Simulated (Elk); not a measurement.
# Band structure of Eu

```
Eu
1.0
     1.91146   -3.37872    0.00000
     1.91146    3.37872    0.00000
     0.00000    0.00000    6.41947
Eu
2
Direct
  0.84957 0.15043 0.75000
  0.15043 0.84957 0.25000
```

Atoms are numbered in the order listed.

The cell is the one relaxed in the Materials Project (mp-1057315), not relaxed further here; entries there can be hypothetical.

Where the f shell is localised, expect the real compound to differ from this run without U.

Runs of this kind can end on a higher state of the open shell or of the magnetic order, so this needn't be the ground state of the method.

Spin–orbit coupling is left out, though it moves levels of the heavy atoms by tenths of an eV or more.

The calculation used DFT, PBE, all-electron APW+lo, Dirac cores, scalar-relativistic bands (Elk 11.2.3 with local patches).

Numerical set-up: a Γ-centred 9×9×5 k mesh, Fermi–Dirac smearing of 0.0816 eV, R·Kmax = 8 on the mean sphere radius, lmax = 10, spin-polarised from start moments Eu1 up, Eu2 up, ending with a cell moment of 15.47 μB; no run of a second program bears this one out, and levels, gaps and moments can depend on Elk's basis and start.

Points in fractions of the reciprocal vectors of this cell: Γ (0, 0, 0), Y (-0.5, 0.5, 0), C0 (-0.33, 0.67, 0), Σ0 (0.33, 0.33, 0), Z (0, 0, 0.5), A0 (0.33, 0.33, 0.5), E0 (-0.33, 0.67, 0.5), T (-0.5, 0.5, 0.5). The path joins them by straight lines in the order Γ–Y–C0–Σ0–Γ–Z–A0–E0–T; legs that retrace an earlier one aren't tabulated. Energies are in eV from the Fermi level.

(1) Metal or insulator at this level of theory?

(2) Tabulate bands 20 to 27 of the spin-up channel, counted from the lowest band of the run, along the path.

Answers

(1) No gap opens: metallic or semimetallic.

(2) 
```tsv
k (1/Å)	point	band 20	band 21	band 22	band 23	band 24	band 25	band 26	band 27
0.00	Γ	-0.69	-0.66	-0.64	-0.63	-0.62	0.48	1.56	1.61
0.19		-0.68	-0.67	-0.65	-0.64	-0.62	0.36	1.21	1.75
0.37		-0.68	-0.67	-0.66	-0.65	-0.63	0.06	0.69	1.44
0.56		-0.68	-0.66	-0.64	-0.62	-0.48	-0.23	0.32	1.13
0.74		-0.67	-0.65	-0.64	-0.62	-0.56	-0.38	0.13	0.88
0.93	Y	-0.67	-0.66	-0.64	-0.63	-0.62	-0.40	0.01	0.72
1.07		-0.66	-0.66	-0.65	-0.63	-0.62	-0.38	-0.03	0.73
1.21		-0.66	-0.65	-0.64	-0.61	-0.59	-0.32	-0.14	0.76
1.35		-0.65	-0.64	-0.64	-0.61	-0.43	-0.28	-0.27	0.79
1.49	C0	-0.64	-0.64	-0.63	-0.52	-0.50	-0.30	-0.30	0.84
1.67		-0.66	-0.63	-0.63	-0.62	-0.47	-0.41	-0.19	1.04
1.84		-0.66	-0.64	-0.64	-0.64	-0.61	-0.53	0.02	1.33
2.02		-0.66	-0.64	-0.64	-0.64	-0.62	-0.56	0.11	1.39
2.20		-0.66	-0.64	-0.64	-0.64	-0.61	-0.53	0.02	1.33
2.38		-0.66	-0.63	-0.63	-0.62	-0.47	-0.41	-0.19	1.04
2.56	Σ0	-0.64	-0.64	-0.63	-0.52	-0.50	-0.30	-0.30	0.84
2.74		-0.66	-0.66	-0.63	-0.63	-0.39	-0.27	-0.27	0.97
2.92		-0.68	-0.66	-0.64	-0.64	-0.43	-0.15	-0.03	1.22
3.10		-0.68	-0.66	-0.66	-0.65	-0.37	-0.30	0.38	1.14
3.28		-0.68	-0.68	-0.66	-0.65	-0.60	0.01	0.91	1.55
3.46		-0.68	-0.67	-0.65	-0.64	-0.62	0.34	1.42	1.81
3.64	Γ	-0.69	-0.66	-0.64	-0.63	-0.62	0.48	1.56	1.61
3.80		-0.68	-0.65	-0.63	-0.62	-0.62	0.46	1.44	1.60
3.97		-0.65	-0.63	-0.63	-0.62	-0.62	0.52	1.14	1.61
4.13	Z	-0.65	-0.63	-0.63	-0.62	-0.62	0.78	0.78	1.74
4.31		-0.65	-0.64	-0.64	-0.63	-0.63	0.76	0.76	1.67
4.49		-0.68	-0.65	-0.65	-0.64	-0.64	0.65	0.65	1.33
4.67		-0.71	-0.66	-0.66	-0.64	-0.63	0.43	0.43	1.13
4.85		-0.71	-0.65	-0.65	-0.61	-0.61	0.26	0.26	0.95
5.04		-0.70	-0.64	-0.64	-0.51	-0.51	0.26	0.26	0.51
5.22	A0	-0.69	-0.64	-0.64	-0.19	-0.19	-0.12	-0.12	0.45
5.39		-0.69	-0.64	-0.64	-0.52	-0.52	0.26	0.26	0.49
5.57		-0.70	-0.64	-0.64	-0.62	-0.62	0.09	0.09	1.06
5.75		-0.70	-0.64	-0.64	-0.63	-0.63	0.00	0.00	1.37
5.93		-0.70	-0.64	-0.64	-0.62	-0.62	0.09	0.09	1.06
6.11		-0.69	-0.64	-0.64	-0.52	-0.52	0.26	0.26	0.49
6.28	E0	-0.69	-0.64	-0.64	-0.19	-0.19	-0.12	-0.12	0.45
6.47		-0.69	-0.64	-0.64	-0.53	-0.53	0.32	0.33	0.49
6.66		-0.69	-0.65	-0.65	-0.63	-0.63	0.28	0.28	0.87
6.84	T	-0.69	-0.65	-0.65	-0.64	-0.64	0.16	0.16	1.14
```

Time and hardware: the Elk run behind this (2 atoms in its input) took 4.6 min (wall time) on one thread (processor not recorded).
